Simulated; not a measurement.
**Gradients around a point defect in PbS with Li replacing Pb**

Defect: Li replacing Pb, cell charge -1, 32 atoms; a supercell of PbS (space group Pnma) built from a Materials Project structure (computed, not necessarily an observed phase), with all atoms left at the host's positions.

Space group Pm (No. 6); a = 8.5500, b = 8.4499, c = 12.0278 Å.

```
site  Wyckoff  site symmetry       x       y       z
  Li       1b              m  0.0825  0.5000  0.8713
 Pb2       1b              m  0.5825  0.5000  0.8713
 Pb3       1a              m  0.0825  0.0000  0.8713
 Pb4       1a              m  0.5825  0.0000  0.8713
 Pb5       1b              m  0.1675  0.5000  0.3713
 Pb6       1b              m  0.6675  0.5000  0.3713
 Pb7       1a              m  0.1675  0.0000  0.3713
 Pb8       1a              m  0.6675  0.0000  0.3713
 Pb9       2c              1  0.4175  0.2500  0.1287
Pb10       2c              1  0.9175  0.2500  0.1287
Pb13       2c              1  0.3325  0.2500  0.6287
Pb14       2c              1  0.8325  0.2500  0.6287
 S17       1b              m  0.0540  0.5000  0.6436
 S18       1b              m  0.5540  0.5000  0.6436
 S19       1a              m  0.0540  0.0000  0.6436
 S20       1a              m  0.5540  0.0000  0.6436
 S21       1b              m  0.1960  0.5000  0.1436
 S22       1b              m  0.6960  0.5000  0.1436
 S23       1a              m  0.1960  0.0000  0.1436
 S24       1a              m  0.6960  0.0000  0.1436
 S25       2c              1  0.4460  0.2500  0.3564
 S26       2c              1  0.9460  0.2500  0.3564
 S29       2c              1  0.3040  0.2500  0.8564
 S30       2c              1  0.8040  0.2500  0.8564
```

One atom of each set is listed; the run and its k-mesh use a cell of 32 atoms with edges of 12.03, 8.45, 8.55 Å.

Level of theory: DFT, PBE, plane waves and PAW, scalar-relativistic, 420 eV cutoff, Γ-centred 2×2×2 k-points, Fermi–Dirac smearing 0.01 eV, cell charge -1.

Conventions: |V_zz| ≥ |V_yy| ≥ |V_xx|, η = (V_xx − V_yy)/V_zz, C_Q = eQV_zz/h.

Moments used: Q(7Li) = -40.10 mb; Q(33S) = -69.40 mb. A dash for C_Q marks nuclei without such a moment.

The last gradient column comes from a run on the pure host: its own cell of 8 atoms at the same lattice, PBE, 3×8×8 k-points, atoms as given. Small differences can come from the two k-meshes.

(1) What gradients do the nuclei at and around the defect feel?

## Answers

(1) The run is not spin-polarised.

| site | atoms alike | distance (Å) | to the next image (Å) | V_zz (10²¹ V/m²) | η | C_Q (MHz) | V_zz (η) in the pure host |
| --- | --- | --- | --- | --- | --- | --- | --- |
| Li | 1 | 0.00 | 8.45 | 0.048 | 0.06 | -0.047 | Pb -10.43 (0.21) |
| S17 | 1 | 2.75 | 8.75 | -5.65 | 0.20 | 9.48 | -1.23 (0.15) |
| S29 | 2 | 2.84 | 6.62 | -4.84 | 0.30 | 8.12 | -1.23 (0.15) |
| S30 | 2 | 3.19 | 6.52 | -1.89 | 0.61 | 3.18 | -1.23 (0.15) |
| S21 | 1 | 3.42 | 8.26 | -2.34 | 0.12 | 3.93 | -1.23 (0.15) |
| Pb10 | 2 | 4.00 | 7.19 | -11.16 | 0.16 | – | -10.43 (0.21) |
| Pb14 | 2 | 4.19 | 7.30 | -9.47 | 0.79 | – | -10.43 (0.21) |
| Pb3 | 1 | 4.22 | 4.22 | -8.29 | 0.49 | – | -10.43 (0.21) |
| S25 | 2 | 6.94 | 7.24 | -1.82 | 0.28 | 3.05 | -1.23 (0.15) |
| Pb8 | 1 | 8.16 | 8.16 | -10.74 | 0.20 | – | -10.43 (0.21) |

The nearest sites are listed, then the nearest (where missing) and the farthest of each element, and those where the tensor moves most: 10 of 24 sites, with |V_zz| up to 14.61 on the others.

Against the pure host, among the host's own atoms, the gradient tensor moves most on Pb3 at 4.22 Å, by 6.87 along its most changed direction (V_zz from -10.43 to -8.29); on Pb8, the farthest listed (8.16 Å), it moves by 0.49. On S17, S29 and S30 the largest value lies along another axis than in the host, so the two V_zz can't be compared directly.

The impurity has 6 S at 2.75–3.42 Å.

The defect repeats with the cell of 32 atoms, so it feels its images. Pb3, S25 and Pb8 lie about as near to a second image as to the first, so V_zz and η there (zeros too) aren't those beside a lone defect. A uniform background compensates the cell's charge. Spin–orbit coupling is left out, which by the program's warning shifts gradients at and beside Pb by some per cent, and by up to a factor of two. The neighbours have not yet relaxed around the defect (largest force 0.64 eV/Å), and relaxing can change the values around it severalfold.

The run took 50 s of wall time (3.2 min of CPU time) and 3.5 GiB at its peak, on 4 threads of Arm Neoverse V1 (aarch64; 8 cores open to the job, memory cap 8.0 GiB, no GPU), a shared host with a load of 0.3 a core.
